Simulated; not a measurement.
# ScAs (Fm-3m): reference runs

How does ScAs come out in PBE? The cell is run as given and disturbed.

Program: an electronic-structure code. These are calculated values, not measurements. Logs are shortened: lines on timing, memory, paths and dates and some standing lists are left out, and cuts for length are marked.

## (1) The crystal as given

Symmetry: Fm-3m, No. 225, cubic system. Conventional cell: a = 5.464 Å, b = 5.464 Å, c = 5.464 Å, α = 90.00°, β = 90.00°, γ = 90.00°. As (site symmetry m-3m) is surrounded by 6 Sc at 2.73 Å. Sc (site symmetry m-3m) has 6 As at 2.73 Å as nearest neighbours.

## (2) Single point, PBE

Contents of input.yaml:

```yaml
crystal:
  lattice:
    - [0.0, 2.732, 2.732]
    - [2.732, 0.0, 2.732]
    - [2.732, 2.732, 0.0]
  atoms:
    - { symbol: As, position: [0.5, 0.5, 0.5] }
    - { symbol: Sc, position: [0.0, 0.0, 0.0] }
kpoints:
  mp_grid: { grid: [8, 8, 8] }
scf:
  occupations: { method: fermi_dirac, width: 0.05 }
hamiltonian:
  xc: pbe
  pseudopotentials: { kind: all_electron, lapw: { basis_error: 0.001 } }
output:
  forces: true
  stress: true
  eigenvalues: true
  populations: true
```

Potentials or basis: all-electron LAPW, scalar-relativistic.

Run with:

```bash
$ dft run input.yaml --threads 1 --pin off --max-ram 2560MiB --backend cpu --events-out ev --progress --plain --runs-dir out
```

The log of the run:

```text
Warning: RAYON_NUM_THREADS=1 ignored (pool sized by the plan → 1); use --threads N
As: projections on atomic orbitals take those of the free atom 1s2 2s2 2p6 3s2 3p6 3d10 4s2 4p3, of charge +0.00 (hamiltonian.pseudopotentials.projection_atoms)
Sc: projections on atomic orbitals take those of the free atom 1s2 2s2 2p6 3s2 3p6 3d1 4s2, of charge +0.00 (hamiltonian.pseudopotentials.projection_atoms)
LAPW: plane waves up to 7.837 Å⁻¹, error target 1.0e-3 eV per atom; small_component_spin mean_spin; Sc in spheres of 1.375 Å, 11 of its electrons in bands, Dirac shells []; As in spheres of 1.357 Å, 23 of its electrons in bands, Dirac shells [] (how accurate: hamiltonian.pseudopotentials.lapw.basis_error, Limitations)
Engine: dft, aarch64-unknown-linux-gnu
Pseudopotentials: kind: all_electron
Pseudopotential: As, LAPW, valence charge 23, lapw/all_electron/scalar/gaussian/As, Koelling and Harmon's equation, gaussian nucleus
Pseudopotential: Sc, LAPW, valence charge 11, lapw/all_electron/scalar/gaussian/Sc, Koelling and Harmon's equation, gaussian nucleus
Functional definition: PBE
  parameter kappa = 0.804
  parameter beta = 0.06672455060314922
  exchange = pbe_x(kappa = kappa, mu = beta*pi^2/3)
  correlation = pbe_c(beta = beta)
Crystal: 2 atoms, lattice volume = 40.782 Å³
Basis set: ecut = 233.9992832065854 eV, 331 PW (Γ), exchange–correlation at level 2
Bands: 21, of which v1, the nominal top of the filled ones, is band 17 counted from 1 (16 counted from 0)
Symmetry: 48 space group operations
Space group: Fm-3m (ITA 225), of the structure as read, at distance tolerance 3.4e-5 Å
k-points: 29 of 512
Non-local potential: As, projectors of the file, none
Non-local potential: Sc, projectors of the file, none
Initial density: superposition of atomic densities (chi_scale 0.1, normalization cell, long waves kept (reshape's long-wave potential 0.00 eV rms))
Initial wavefunctions: plane waves of lowest kinetic energy (no species holds an atomic orbital)
Functional: x = pbe(κ = 0.804, μ = 0.2195149727645171), c = pbe(β = 0.06672455060314922)
iter 1 solved again at ethr=2.39e-3 eV; its pass at ethr=1.00e-1 eV (dr2=8.12e-1 eV) is discarded
SCF iter   1: F=—  HF=-82322.483425 eV  |F-HF|=—  |Δ(HF+E_count)|=         —  Δρ=3.30e-2  dr2=8.13e-1  ethr=2.39e-3  ⟨swp⟩=2.0  Hψ=4015  notcnv=0
preconditioner: auto → Kerker (q_TF=auto, 2.647 Å⁻¹)  [metal: Δε(μ)=0.093 eV  Ē_g=7.528 eV  σ=0.050 eV  W_gap=0.39  n_scr=14 (ndim 8)  ℏωp=16.4 eV  f_vac=0.000  D(μ)=0.30/eV (n_scr^D=0)]
SCF iter   2: F=—  HF=-82322.236304 eV  |F-HF|=—  |Δ(HF+E_count)|=   2.47e-1  Δρ=1.41e-2  dr2=1.33e-1  ethr=2.39e-3  ⟨swp⟩=2.7  Hψ=2001  notcnv=0
preconditioner: auto → none  [insulator: Δε(μ)=0.224 eV  Ē_g=6.854 eV  σ=0.050 eV  W_gap=0.56  n_scr=14 (ndim 8)  ℏωp=16.4 eV  f_vac=0.000  D(μ)=0.31/eV (n_scr^D=0)  ε∞_Penn≈6.8]
SCF iter   3: F=—  HF=-82322.234905 eV  |F-HF|=—  |Δ(HF+E_count)|=   1.40e-3  Δρ=5.31e-3  dr2=1.35e-2  ethr=3.92e-4  ⟨swp⟩=2.0  Hψ=1886  notcnv=0
SCF iter   4: F=—  HF=-82322.242431 eV  |F-HF|=—  |Δ(HF+E_count)|=         —  Δρ=2.56e-3  dr2=3.90e-3  ethr=3.98e-5  ⟨swp⟩=2.0  Hψ=1837  notcnv=0
the basis was enlarged: its passes take 85.2 KiB over the memory plan, 1 of 1 planned eigensolver slots
iter 5 solved again at ethr=8.44e-7 eV; its pass at ethr=1.15e-5 eV (dr2=2.87e-4 eV) is discarded
SCF iter   5: F=—  HF=-82322.242086 eV  |F-HF|=—  |Δ(HF+E_count)|=   3.45e-4  Δρ=6.92e-4  dr2=2.89e-4  ethr=8.44e-7  ⟨swp⟩=2.0  Hψ=3093  notcnv=0
SCF iter   6: F=—  HF=-82322.242095 eV  |F-HF|=—  |Δ(HF+E_count)|=   9.25e-6  Δρ=1.82e-4  dr2=2.16e-5  ethr=8.44e-7  ⟨swp⟩=2.0  Hψ=1820  notcnv=0
SCF iter   7: F=—  HF=-82322.242095 eV  |F-HF|=—  |Δ(HF+E_count)|=   2.72e-7  Δρ=2.19e-5  dr2=2.73e-7  ethr=6.34e-8  ⟨swp⟩=2.0  Hψ=1820  notcnv=0
SCF iter   8: F=-82322.242095 eV  HF=-82322.242095 eV  |F-HF|=2.72e-9  |Δ(HF+E_count)|=   7.97e-8  Δρ=1.96e-6  dr2=6.21e-10  ethr=8.03e-10  ⟨swp⟩=3.0  Hψ=1890  notcnv=0
SCF 1 converged in 8 iterations: F = -82322.242095 eV  dr2 = 6.21e-10
SCF converged after 8 iterations
Free energy (F): -82322.242095 eV
Harris-Foulkes:  -82322.242095 eV  (|F-HF|=2.72e-9)
Internal energy: -82322.239550 eV  (E = F + TS)
E sigma→0 (E₀):  -82322.240823 eV
Entropy (-TS):   -0.002545 eV (-1.272 meV/atom)
Fermi energy:    11.588031 eV
--- Per-component energies (eV) ---
  E_band       = -1388.235708
  E_kinetic    = 83876.345499
  E_xc         = -3347.597943
  E_electrostatic = -162850.987106  (all electrons and nuclei)
  E_smearing   = -0.002545  (= −TS)
  E_closure    = 0.000000  (closes the sum)
  E_atoms      = -82310.252707  (free atoms, spherical and without spin; not in F)
  Σ components = -82322.242095   (vs F -82322.242095, Δ=0.00e0)
  Basis errors (estimates in eV, not in F): energy 2.7e-4 per atom: plane waves 2.3e-4 (1.3e-4 summed), levels above the bands 2.4e-17, relativity 2.3e-8, radial functions 4.6e-5, core shells 6.3e-7; eigenvalues (radial functions only) 1.4e-6; not estimated: angular momenta, meshes, grids; target (lapw.basis_error) 1.0e-3; muffin-tin radii Sc 1.375 Å, As 1.357 Å
--- Forces (eV/Å), atoms counted from 1 ---
  atom   1  As     0.00000000     0.00000000     0.00000000
  atom   2  Sc    -0.00000000     0.00000000     0.00000000
  max |Σ_I F_I| component: 4.93e-31 eV/Å
--- Stress (GPa, compression-positive) ---
        0.976860       0.000000      -0.000000
        0.000000       0.976860      -0.000000
       -0.000000      -0.000000       0.976860
  P = ⅓ Tr σ = 0.9769 GPa (9.769 kbar)
--- Band table (eV; the first three rows and the last of 29) ---
  k-point 0: bands = ["-172.5841", "-115.9561", "-115.9561", "-115.9561", "-37.9568", "-23.0171", "-23.0171", "-23.0008", "-23.0008", "-23.0008", "-16.5538", "-16.5538", "-16.5538", "-0.0258", "12.5409", "12.5409", "12.5409", "12.6166", "12.6166", "12.6166", "13.0388"]
  k-point 1: bands = ["-172.5841", "-115.9561", "-115.9561", "-115.9561", "-37.9558", "-23.0175", "-23.0175", "-23.0007", "-23.0005", "-23.0005", "-16.5678", "-16.5542", "-16.5542", "0.1591", "10.9228", "11.4475", "11.4475", "12.8473", "12.8473", "13.2276", "14.2671"]
  k-point 2: bands = ["-172.5841", "-115.9561", "-115.9561", "-115.9561", "-37.9531", "-23.0184", "-23.0184", "-23.0006", "-23.0000", "-23.0000", "-16.6014", "-16.5551", "-16.5551", "0.6648", "8.9827", "10.4831", "10.4831", "13.2926", "13.2926", "13.5302", "15.7666"]
  k-point 28: bands = ["-172.5841", "-115.9561", "-115.9561", "-115.9561", "-37.9473", "-23.0182", "-23.0159", "-22.9998", "-22.9998", "-22.9978", "-16.6090", "-16.6090", "-16.5838", "1.7138", "8.6010", "8.6010", "9.1794", "13.8335", "13.8335", "14.4233", "14.5410"]
--- Löwdin populations: 2 sites ---
  site symbol       q [e]
     0     As     33.6615
     1     Sc     20.2821
  spilling = 0.001045 (of n_electrons = 54.000000)
```

Run time: 5.1 s. Hardware: 1 thread of Arm Neoverse V2, shared host; peak memory 0.27 GiB.

Results:

```
Free energy            : -82322.2421 eV
Pressure               : 1.0 GPa
Band gap on the k mesh : none (metal or under the smearing width)
Loewdin charges        : As -0.66; Sc +0.72 e
```

## (3) Equation of state, PBE

Potentials or basis: all-electron LAPW, scalar-relativistic.

This step only gathers the single runs of the series.

Results:

```
Equilibrium volume                      : 20.62 Å³/atom
Bulk modulus                            : 86 GPa
Pressure derivative of the bulk modulus : 3.9
```

Energy against volume, from the lowest point:
```
volume (Å³/atom)  energy (meV/atom)
          19.168              30.38
          19.576              14.97
          19.983               5.11
          20.391               0.27
          20.799               0.00
          21.207               3.84
          21.615              11.46
```

## (4) Single point, PBE (atoms moved at random, drawn with an rms of 0.05 Å)

Changes to input.yaml since step 2:

```diff
@@ -6,4 +6,4 @@
   atoms:
-    - { symbol: As, position: [0.5, 0.5, 0.5] }
-    - { symbol: Sc, position: [0.0, 0.0, 0.0] }
+    - { symbol: As, position: [0.487423, 0.502386, 0.501384] }
+    - { symbol: Sc, position: [0.0164, -0.008186, -0.007585] }
 kpoints:
```

Potentials or basis: all-electron LAPW, scalar-relativistic.

Run with:

```bash
$ dft run input.yaml --threads 1 --pin off --max-ram 2560MiB --backend cpu --events-out ev --progress --plain --runs-dir out
```

The log of the run:

```text
Warning: RAYON_NUM_THREADS=1 ignored (pool sized by the plan → 1); use --threads N
As: projections on atomic orbitals take those of the free atom 1s2 2s2 2p6 3s2 3p6 3d10 4s2 4p3, of charge +0.00 (hamiltonian.pseudopotentials.projection_atoms)
Sc: projections on atomic orbitals take those of the free atom 1s2 2s2 2p6 3s2 3p6 3d1 4s2, of charge +0.00 (hamiltonian.pseudopotentials.projection_atoms)
LAPW: plane waves up to 8.013 Å⁻¹, error target 1.0e-3 eV per atom; small_component_spin mean_spin; Sc in spheres of 1.343 Å, 11 of its electrons in bands, Dirac shells []; As in spheres of 1.336 Å, 23 of its electrons in bands, Dirac shells [] (how accurate: hamiltonian.pseudopotentials.lapw.basis_error, Limitations)
[... 9 set-up lines as earlier in the session ...]
Crystal: 2 atoms, lattice volume = 40.782 Å³
Basis set: ecut = 244.62494906927458 eV, 339 PW (Γ), exchange–correlation at level 2
Bands: 21, of which v1, the nominal top of the filled ones, is band 17 counted from 1 (16 counted from 0)
Symmetry: 1 space group operations
Space group: P1 (ITA 1), of the structure as read, at distance tolerance 3.4e-5 Å
k-points: 260 of 512 (time reversal used)
[... 25 lines left out ...]
--- Per-component energies (eV) ---
  E_band       = -1388.225270
  E_kinetic    = 83876.552960
  E_xc         = -3347.632548
  E_electrostatic = -162851.135433  (all electrons and nuclei)
  E_smearing   = -0.002649  (= −TS)
  E_closure    = 0.000000  (closes the sum)
  E_atoms      = -82310.252707  (free atoms, spherical and without spin; not in F)
  Σ components = -82322.217670   (vs F -82322.217670, Δ=0.00e0)
  Basis errors (estimates in eV, not in F): energy 2.8e-4 per atom: plane waves 2.4e-4 (1.3e-4 summed), levels above the bands 5.5e-19, relativity 3.5e-8, radial functions 4.3e-5, core shells 1.2e-6; eigenvalues (radial functions only) 1.5e-6; not estimated: angular momenta, meshes, grids; target (lapw.basis_error) 1.0e-3; muffin-tin radii Sc 1.343 Å, As 1.336 Å
--- Forces (eV/Å), atoms counted from 1 ---
  atom   1  As    -0.30985835     0.31746714     0.29140857
  atom   2  Sc     0.30985214    -0.31746089    -0.29140286
  max |Σ_I F_I| component: 6.25e-6 eV/Å
--- Stress (GPa, compression-positive) ---
        1.297585       0.154100       0.141920
        0.154100       1.313911      -0.145255
        0.141920      -0.145255       1.259414
  P = ⅓ Tr σ = 1.2903 GPa (12.903 kbar)
--- Band table (eV; the first three rows and the last of 260) ---
  k-point 0: bands = ["-172.5841", "-115.9577", "-115.9555", "-115.9555", "-37.9521", "-23.0178", "-23.0177", "-23.0023", "-23.0007", "-23.0006", "-16.5508", "-16.5499", "-16.5499", "-0.0260", "12.2285", "12.3072", "12.3126", "12.6873", "12.7030", "12.9560", "13.2009"]
  k-point 1: bands = ["-172.5841", "-115.9577", "-115.9555", "-115.9555", "-37.9510", "-23.0182", "-23.0181", "-23.0021", "-23.0006", "-23.0004", "-16.5642", "-16.5510", "-16.5503", "0.1587", "10.8431", "11.4188", "11.5023", "12.8350", "12.8459", "13.1867", "14.3214"]
  k-point 2: bands = ["-172.5841", "-115.9577", "-115.9555", "-115.9555", "-37.9484", "-23.0191", "-23.0190", "-23.0016", "-23.0004", "-22.9998", "-16.5980", "-16.5520", "-16.5513", "0.6637", "8.9651", "10.4775", "10.5073", "13.2794", "13.2836", "13.5083", "15.7927"]
  k-point 259: bands = ["-172.5841", "-115.9577", "-115.9555", "-115.9555", "-37.9447", "-23.0205", "-23.0203", "-23.0009", "-23.0000", "-22.9989", "-16.6451", "-16.5534", "-16.5528", "1.6387", "6.7709", "9.6776", "9.6925", "14.1164", "14.1193", "14.5500", "15.7012"]
--- Löwdin populations: 2 sites ---
  site symbol       q [e]
     0     As     33.6604
     1     Sc     20.2833
  spilling = 0.001042 (of n_electrons = 54.000000)
```

Wall time 72 s (1 thread of Arm Neoverse V2, shared host); peak memory 0.61 GiB.

Results:

```
Free energy            : -82322.2177 eV
Pressure               : 1.3 GPa
Largest force          : 0.531 eV/Å
Band gap on the k mesh : none (metal or under the smearing width)
Loewdin charges        : As -0.66; Sc +0.72 e
```

Forces in eV/Å, atoms in the order of the input:
```
As  -0.310  0.317  0.291
Sc   0.310 -0.317 -0.291
```

## (5) Summary

```csv
task,cell,cutoff (eV),basis error allowed,gap on the mesh (eV),pressure (GPa)
single point,as given,234,0.001 eV/atom,none,1.0
equation of state,as given,-,0.0005 eV/atom,-,-
single point,"atoms moved at random, drawn with an rms of 0.05 Å",245,0.001 eV/atom,none,1.3
```

Alike in all rows: level PBE; potentials or basis all-electron LAPW, scalar-relativistic; no spin polarisation; k mesh 8 × 8 × 8; smearing fermi-dirac 0.05 eV.

Compare energies only between runs with the same functional and basis.
